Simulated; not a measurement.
# AlAu2 (I4/mmm): equation of state

How stiff is AlAu2 in PBE, and what volume does it want? The cell is scaled to several volumes.

All numbers are computed with an electronic-structure code; they aren't measurements. Logs are shortened: lines on timing, memory, paths and dates and some standing lists are left out, and cuts for length are marked.

## Step 1: Starting point

It takes space group I4/mmm (No. 139, tetragonal). The conventional cell has a = 3.343 Å, b = 3.343 Å, c = 8.798 Å, α = 90.00°, β = 90.00°, γ = 90.00°. Around Au (site symmetry 4mm) lie 5 Al at 2.73 to 3.02 Å and 5 Au at 2.75 to 2.88 Å. Al (site symmetry 4/mmm) has 10 Au at 2.73 to 3.02 Å as nearest neighbours.

The cell comes from a database or a generator and needn't be the stable form of this composition.

## Step 2: Single point, PBE, 15.40 Å³/atom (volume scaled by 0.94)

File input.yaml:

```yaml
crystal:
  lattice:
    - [-1.6373923602, 1.6373923602, 4.3092729963]
    - [1.6373923602, -1.6373923602, 4.3092729963]
    - [1.6373923602, 1.6373923602, -4.3092729963]
  atoms:
    - { symbol: Au, position: [0.3437272, 0.3437272, 0.0] }
    - { symbol: Au, position: [0.6562728, 0.6562728, 0.0] }
    - { symbol: Al, position: [0.0, 0.0, 0.0] }
hamiltonian:
  xc: pbe
  pseudopotentials: { kind: paw }
kpoints:
  mp_grid: { grid: [11, 11, 11] }
scf:
  occupations: { method: fermi_dirac, width: 0.05 }
output:
  forces: true
  stress: true
  eigenvalues: true
```

Potentials or basis: built-in PAW.

Launch:

```bash
$ dft run input.yaml --threads 2 --pin off --max-ram 5120MiB --backend cpu --events-out ev --progress --plain --runs-dir out
```

Standard output:

```text
Warning: RAYON_NUM_THREADS=2 ignored (pool sized by the plan → 2); use --threads N
basis.fft_grid_basis auto: the FFT boxes are laid along the combinations [[1, 0, 1], [0, 1, 1], [0, 0, 1]] of the cell's own vectors, 3.275, 3.275 and 4.892 Å long. The dense box has 24×24×36 points. Along the cell's own vectors, as sized, it would have 36×36×36, 2.25 times as many. Of the 16 symmetry operations that the crystal satisfies within crystal.symmetry.tolerance (time reversal apart; of a slab, those that keep its plane) the dense box along the cell's own vectors carries 16, and the one as laid loses 12 of those. basis.fft_grid_basis: typed keeps the cell's own vectors: state it where this run's energies or levels are differenced outside the engine with another run's, or held beside a run that keeps those vectors.
Engine: dft, aarch64-unknown-linux-gnu
Pseudopotentials: kind: paw
Pseudopotential: Au, paw, valence charge 19, recommended cutoff 420 eV (normal), Au.paw
Pseudopotential: Al, paw, valence charge 3, recommended cutoff 420 eV (normal), Al.paw
Functional definition: PBE
  parameter kappa = 0.804
  parameter beta = 0.06672455060314922
  exchange = pbe_x(kappa = kappa, mu = beta*pi^2/3)
  correlation = pbe_c(beta = beta)
Crystal: 3 atoms, lattice volume = 46.214 Å³
Basis set: ecut = 420 eV, 907 PW (Γ), FFT grids on a1+a3, a2+a3, a3, exchange–correlation on 48×48×72 points (8 copies of the dense FFT grid, shifted against one another)
Bands: 25, of which v1, the nominal top of the filled ones, is band 21 counted from 1 (20 counted from 0)
Symmetry: 16 space group operations
Space group: I4/mmm (ITA 139), of the structure as read, at distance tolerance 3.6e-5 Å
k-points: 126 of 1331
Non-local potential: Au, projectors of the file, l = 0: 3, l = 1: 2, l = 2: 2, l = 3: 1
Non-local potential: Al, projectors of the file, l = 0: 2, l = 1: 2, l = 2: 1
PAW form: soft (Blöchl's): semilocal exchange-correlation on the pseudo side does not see the compensation charge
PAW one-centre angular grid: Au, 590 points (default); XC on 64 Gauss nodes
PAW one-centre angular grid: Al, 110 points (default); XC on 64 Gauss nodes
Initial density: superposition of atomic densities (neutral atoms: chi_scale 0, normalization atom), corrected by the library's trained network
Initial wavefunctions: pseudopotential atomic-orbital guess
Functional: x = pbe(κ = 0.804, μ = 0.2195149727645171), c = pbe(β = 0.06672455060314922)
SCF iter   1: F=—  HF=-26836.930344 eV  |F-HF|=—  |Δ(HF+E_count)|=         —  Δρ=4.61e-3  dr2=1.49e-2  ethr=1.77e-3  ⟨swp⟩=5.6  Hψ=12229  notcnv=0
preconditioner: auto → Kerker (q_TF=auto, 2.674 Å⁻¹)  [metal: Δε(μ)=0.072 eV  Ē_g=9.969 eV  σ=0.050 eV  W_gap=0.33  n_scr=10 (ndim 8)  ℏωp=27.3 eV  f_vac=0.000  D(μ)=0.50/eV (n_scr^D=0)]
SCF iter   2: F=—  HF=-26836.928736 eV  |F-HF|=—  |Δ(HF+E_count)|=   1.61e-3  Δρ=2.21e-3  dr2=3.42e-3  ethr=3.62e-5  ⟨swp⟩=1.4  Hψ=4442  notcnv=0
SCF iter   3: F=—  HF=-26836.928174 eV  |F-HF|=—  |Δ(HF+E_count)|=   5.62e-4  Δρ=6.96e-4  dr2=3.08e-4  ethr=8.35e-6  ⟨swp⟩=2.4  Hψ=4377  notcnv=0
SCF iter   4: F=—  HF=-26836.928103 eV  |F-HF|=—  |Δ(HF+E_count)|=   7.08e-5  Δρ=1.26e-4  dr2=9.53e-6  ethr=7.50e-7  ⟨swp⟩=2.4  Hψ=5079  notcnv=0
SCF iter   5: F=—  HF=-26836.928083 eV  |F-HF|=—  |Δ(HF+E_count)|=   1.98e-5  Δρ=3.06e-5  dr2=4.84e-7  ethr=2.33e-8  ⟨swp⟩=2.2  Hψ=4613  notcnv=0
SCF iter   6: F=-26836.928083 eV  HF=-26836.928083 eV  |F-HF|=1.97e-9  |Δ(HF+E_count)|=   8.16e-8  Δρ=5.35e-6  dr2=1.35e-8  ethr=2.44e-10  ⟨swp⟩=6.4  Hψ=12910  notcnv=0
SCF 1 converged in 6 iterations: F = -26836.928083 eV  dr2 = 1.35e-8
SCF converged after 6 iterations
Free energy (F): -26836.928083 eV
Harris-Foulkes:  -26836.928083 eV  (|F-HF|=1.97e-9)
Internal energy: -26836.923398 eV  (E = F + TS)
E sigma→0 (E₀):  -26836.925741 eV
Entropy (-TS):   -0.004685 eV (-1.562 meV/atom)
Fermi energy:    18.944248 eV
--- Per-component energies (eV) ---
  E_band       = -475.945266
  E_kinetic    = 1237.876369
  E_local      = -4259.216994  (includes V_loc(G=0)·N_el)
  E_nonlocal   = 153.732435
  E_hartree    = 1850.378072
  E_xc         = -499.857893
  E_vxc        = -585.096423  (∫ρ·V_xc dr)
  E_paw        = -19878.748455  (= ΣΔE_a)
  E_vpaw       = -724.004249  (= ΣTr[D̂ρ^β])
  E_aug_tail   = 0.002833  (compensation charges beyond the density's cutoff)
  E_ewald      = -5441.089765
  E_smearing   = -0.004685  (= −TS)
  E_closure    = 0.000000  (closes the sum)
  Σ components = -26836.928083   (vs F -26836.928083, Δ=0.00e0)
--- Forces (eV/Å), atoms counted from 1 ---
  atom   1  Au     0.00000000     0.00000000    -0.12469500
  atom   2  Au     0.00000000     0.00000000     0.12469500
  atom   3  Al    -0.00000000     0.00000000    -0.00000000
  max |Σ_I F_I| component: 5.55e-17 eV/Å
--- Stress (GPa, compression-positive) ---
       14.275867       0.000000       0.000000
        0.000000      14.275867      -0.000000
        0.000000       0.000000      17.014646
  P = ⅓ Tr σ = 15.1888 GPa (151.888 kbar)
--- Band table (eV; the first three rows and the last of 126) ---
  k-point 0: bands = ["-87.5364", "-87.5194", "-39.0953", "-38.9855", "-38.9855", "-38.9150", "-38.9150", "-38.8881", "7.3854", "11.7169", "12.1530", "13.1707", "13.4980", "13.5729", "13.7897", "13.7897", "13.8807", "13.8807", "15.3144", "17.6713", "20.2008", "25.0703", "25.0703", "25.7850", "25.7850"]
  k-point 1: bands = ["-87.5359", "-87.5198", "-39.0942", "-38.9882", "-38.9841", "-38.9221", "-38.9158", "-38.8864", "7.6552", "11.8892", "12.2484", "12.9081", "13.1463", "13.3095", "13.8041", "13.8740", "13.9681", "14.1531", "15.3083", "18.1689", "20.3491", "23.4473", "24.0591", "24.3249", "25.3265"]
  k-point 2: bands = ["-87.5345", "-87.5208", "-39.0907", "-38.9956", "-38.9788", "-38.9415", "-38.9179", "-38.8839", "8.4178", "12.2896", "12.3748", "12.4976", "12.7543", "13.3420", "13.4837", "13.7979", "13.8986", "14.5723", "15.3884", "19.3192", "20.8039", "21.7552", "22.8337", "22.8915", "24.1063"]
  k-point 125: bands = ["-87.5303", "-87.5254", "-39.0267", "-38.9953", "-38.9896", "-38.9690", "-38.9048", "-38.9031", "9.4740", "10.0271", "11.7318", "11.8057", "12.8639", "12.9130", "13.6800", "14.0902", "14.9541", "15.3247", "15.4234", "16.0286", "20.8849", "22.0290", "25.9512", "26.2356", "27.5271"]
```

Wall time 3.5 s (2 threads of Arm Neoverse V1, shared host); peak memory 0.38 GiB.

What came out:

```yaml
Free_energy: -26836.9281 eV
Pressure: 15.2 GPa
Largest_force: 0.125 eV/Å
Band_gap_on_the_k_mesh: none (metal or under the smearing width)
```

## Step 3: Single point, PBE, 15.73 Å³/atom (volume scaled by 0.96)

Edit input.yaml of step 2 so:

```diff
@@ -2,5 +2,5 @@
   lattice:
-    - [-1.6373923602, 1.6373923602, 4.3092729963]
-    - [1.6373923602, -1.6373923602, 4.3092729963]
-    - [1.6373923602, 1.6373923602, -4.3092729963]
+    - [-1.6489236723, 1.6489236723, 4.3396209891]
+    - [1.6489236723, -1.6489236723, 4.3396209891]
+    - [1.6489236723, 1.6489236723, -4.3396209891]
   atoms:
```

Potentials or basis: built-in PAW.

Launch:

```bash
$ dft run input.yaml --threads 2 --pin off --max-ram 5120MiB --backend cpu --events-out ev --progress --plain --runs-dir out
```

Wall time 3.7 s (2 threads of Arm Neoverse V1, shared host); peak memory 0.39 GiB.

It converged, with:

| Quantity | Value |
| --- | --- |
| Free energy | -26837.0081 eV |
| Pressure | 11.0 GPa |
| Largest force | 0.088 eV/Å |
| Band gap on the k mesh | none (metal or under the smearing width) |

## Step 4: Single point, PBE, 16.06 Å³/atom (volume scaled by 0.98)

Edit input.yaml of step 3 so:

```diff
@@ -2,5 +2,5 @@
   lattice:
-    - [-1.6489236723, 1.6489236723, 4.3396209891]
-    - [1.6489236723, -1.6489236723, 4.3396209891]
-    - [1.6489236723, 1.6489236723, -4.3396209891]
+    - [-1.660295919, 1.660295919, 4.3695503555]
+    - [1.660295919, -1.660295919, 4.3695503555]
+    - [1.660295919, 1.660295919, -4.3695503555]
   atoms:
@@ -20 +20,5 @@
   eigenvalues: true
+  write_density: true
+  write_potential: true
+  elf: true
+  volumetric_format: npy
```

Launch:

```bash
$ dft run input.yaml --threads 2 --pin off --max-ram 5120MiB --backend cpu --events-out ev --progress --plain --runs-dir out
```

Run time: 5.5 s. Hardware: 2 threads of Arm Neoverse V1, shared host; peak memory 0.42 GiB.

Results (log left out):

- Free energy: -26837.0637 eV
- Pressure: 7.2 GPa
- Largest force: 0.054 eV/Å
- Band gap on the k mesh: none (metal or under the smearing width)

## Step 5: Single point, PBE, 16.39 Å³/atom

Edit input.yaml of step 4 so:

```diff
@@ -2,5 +2,5 @@
   lattice:
-    - [-1.660295919, 1.660295919, 4.3695503555]
-    - [1.660295919, -1.660295919, 4.3695503555]
-    - [1.660295919, 1.660295919, -4.3695503555]
+    - [-1.671514475, 1.671514475, 4.39907524]
+    - [1.671514475, -1.671514475, 4.39907524]
+    - [1.671514475, 1.671514475, -4.39907524]
   atoms:
```

Launch:

```bash
$ dft run input.yaml --threads 2 --pin off --max-ram 5120MiB --backend cpu --events-out ev --progress --plain --runs-dir out
```

Wall time 5.9 s (2 threads of Arm Neoverse V1, shared host); peak memory 0.42 GiB.

It converged, with:

```
Free energy            : -26837.0979 eV
Pressure               : 4.0 GPa
Largest force          : 0.022 eV/Å
Band gap on the k mesh : none (metal or under the smearing width)
```

## Step 6: Single point, PBE, 16.72 Å³/atom (volume scaled by 1.02)

Edit input.yaml of step 5 so:

```diff
@@ -2,5 +2,5 @@
   lattice:
-    - [-1.671514475, 1.671514475, 4.39907524]
-    - [1.671514475, -1.671514475, 4.39907524]
-    - [1.671514475, 1.671514475, -4.39907524]
+    - [-1.6825844299, 1.6825844299, 4.4282090376]
+    - [1.6825844299, -1.6825844299, 4.4282090376]
+    - [1.6825844299, 1.6825844299, -4.4282090376]
   atoms:
```

Potentials or basis: built-in PAW.

Launch:

```bash
$ dft run input.yaml --threads 2 --pin off --max-ram 5120MiB --backend cpu --events-out ev --progress --plain --runs-dir out
```

Run time: 6 s. Hardware: 2 threads of Arm Neoverse V1, shared host; peak memory 0.42 GiB.

It converged, with:

* Free energy: -26837.1132 eV
* Pressure: 1.1 GPa
* Largest force: 0.007 eV/Å
* Band gap on the k mesh: none (metal or under the smearing width)

## Step 7: Single point, PBE, 17.04 Å³/atom (volume scaled by 1.04)

File input.yaml:

```yaml
crystal:
  lattice:
    - [-1.693510609, 1.693510609, 4.4569644475]
    - [1.693510609, -1.693510609, 4.4569644475]
    - [1.693510609, 1.693510609, -4.4569644475]
  atoms:
    - { symbol: Au, position: [0.3437272, 0.3437272, 0.0] }
    - { symbol: Au, position: [0.6562728, 0.6562728, 0.0] }
    - { symbol: Al, position: [0.0, 0.0, 0.0] }
hamiltonian:
  xc: pbe
  pseudopotentials: { kind: paw }
kpoints:
  mp_grid: { grid: [11, 11, 11] }
scf:
  occupations: { method: fermi_dirac, width: 0.05 }
output:
  forces: true
  stress: true
  eigenvalues: true
```

Launch:

```bash
$ dft run input.yaml --threads 2 --pin off --max-ram 5120MiB --backend cpu --events-out ev --progress --plain --runs-dir out
```

Wall time 3.9 s (2 threads of Arm Neoverse V1, shared host); peak memory 0.39 GiB.

It converged, with:

* Free energy: -26837.1118 eV
* Pressure: -1.5 GPa
* Largest force: 0.033 eV/Å
* Band gap on the k mesh: none (metal or under the smearing width)

## Step 8: Single point, PBE, 17.37 Å³/atom (volume scaled by 1.06)

Edit input.yaml of step 7 so:

```diff
@@ -2,5 +2,5 @@
   lattice:
-    - [-1.693510609, 1.693510609, 4.4569644475]
-    - [1.693510609, -1.693510609, 4.4569644475]
-    - [1.693510609, 1.693510609, -4.4569644475]
+    - [-1.7042975916, 1.7042975916, 4.4853535215]
+    - [1.7042975916, -1.7042975916, 4.4853535215]
+    - [1.7042975916, 1.7042975916, -4.4853535215]
   atoms:
```

Launch:

```bash
$ dft run input.yaml --threads 2 --pin off --max-ram 5120MiB --backend cpu --events-out ev --progress --plain --runs-dir out
```

Run time: 4 s. Hardware: 2 threads of Arm Neoverse V1, shared host; peak memory 0.39 GiB.

It converged, with:

* Free energy: -26837.0958 eV
* Pressure: -3.7 GPa
* Largest force: 0.058 eV/Å
* Band gap on the k mesh: none (metal or under the smearing width)

## Step 9: Equation of state, PBE

Potentials or basis: built-in PAW.

This step only gathers the single runs of the series.

What came out:

```
Equilibrium volume                        : 16.85 Å³/atom
Bulk modulus at fixed shape and positions : 132 GPa
Pressure derivative of the bulk modulus   : 5.6
```

Energy against volume, from the lowest point:
| volume (Å³/atom) | energy (meV/atom) |
| --- | --- |
| 15.405 | 61.69 |
| 15.732 | 35.02 |
| 16.060 | 16.48 |
| 16.388 | 5.08 |
| 16.716 | 0.00 |
| 17.043 | 0.46 |
| 17.371 | 5.79 |

Caveat: the cell was scaled at fixed shape and fractional positions, which overstates the stiffness of a crystal with free parameters, most of all of layers and chains.
